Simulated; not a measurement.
**Equation of state of LiPb**

```
Li Pb
1.0
     2.49350    1.43962    2.06267
    -2.49350    1.43962    2.06267
     0.00000   -2.87925    2.06267
Li Pb
1 1
Direct
  0.50000 0.50000 0.50000
  0.00000 0.00000 0.00000
```

The cell is COD entry 1523130, as deposited and not checked against the literature; nothing was relaxed.

Spin–orbit coupling is left out, though it moves levels of the heavy atoms by tenths of an eV or more.

Methods: DFT, PBE, all-electron LAPW, scalar-relativistic; DFT, PBE, PAW with the program's default frozen-core files, scalar-relativistic.

For LAPW: a Γ-centred 10×10×10 k mesh, Fermi–Dirac smearing of 0.03 eV, basis error target 1 meV/atom, no spin polarisation. PAW takes a cutoff of 420 eV at this cell. The runs share mesh, smearing and spin set-up. Plane-wave (PAW) pressures include the program's estimate of the Pulay term.

The cell above is scaled evenly, with fractional coordinates and shape held.

```json
{"V/V(cell)": "0.9405", "V (Å³/atom)": "20.891", "P, LAPW (GPa)": "?", "P, PAW (GPa)": "?", "free energy over the lowest listed, PAW (meV/atom)": "?"}
{"V/V(cell)": "0.9700", "V (Å³/atom)": "21.547", "P, LAPW (GPa)": "1.91", "P, PAW (GPa)": "1.91", "free energy over the lowest listed, PAW (meV/atom)": "6.4"}
{"V/V(cell)": "1.0000", "V (Å³/atom)": "22.213", "P, LAPW (GPa)": "0.74", "P, PAW (GPa)": "0.74", "free energy over the lowest listed, PAW (meV/atom)": "1.0"}
{"V/V(cell)": "1.0300", "V (Å³/atom)": "22.879", "P, LAPW (GPa)": "-0.24", "P, PAW (GPa)": "-0.24", "free energy over the lowest listed, PAW (meV/atom)": "0.0"}
{"V/V(cell)": "1.0600", "V (Å³/atom)": "23.546", "P, LAPW (GPa)": "-1.05", "P, PAW (GPa)": "-1.06", "free energy over the lowest listed, PAW (meV/atom)": "2.8"}
```

Fill in the row V/V(cell) = 0.9405.

P, LAPW (GPa) = 3.27, P, PAW (GPa) = 3.27, free energy over the lowest listed, PAW (meV/atom) = 16.9.

What do Birch–Murnaghan fits to the pressures give?

LAPW: V0 = 22.71 Å³/atom, B0 = 32 GPa, B0′ = 4.9; PAW: V0 = 22.71 Å³/atom, B0 = 32 GPa, B0′ = 4.9.

PAW's V0 lies -0.01 % from the all-electron value and its B0 0.1 %. With shape and internal coordinates held, B0 is an upper bound to the relaxed modulus.

Timing: 10 timed runs behind this (inputs of 2 atoms) took 5.3 to 21 s of wall time each (median 15 s), on one thread (processor not recorded). Launch command: `dft run input.yaml --threads 1 --pin off --max-ram 2048MiB --backend cpu --events-out ev --progress --plain --runs-dir out`. The program was a development build.
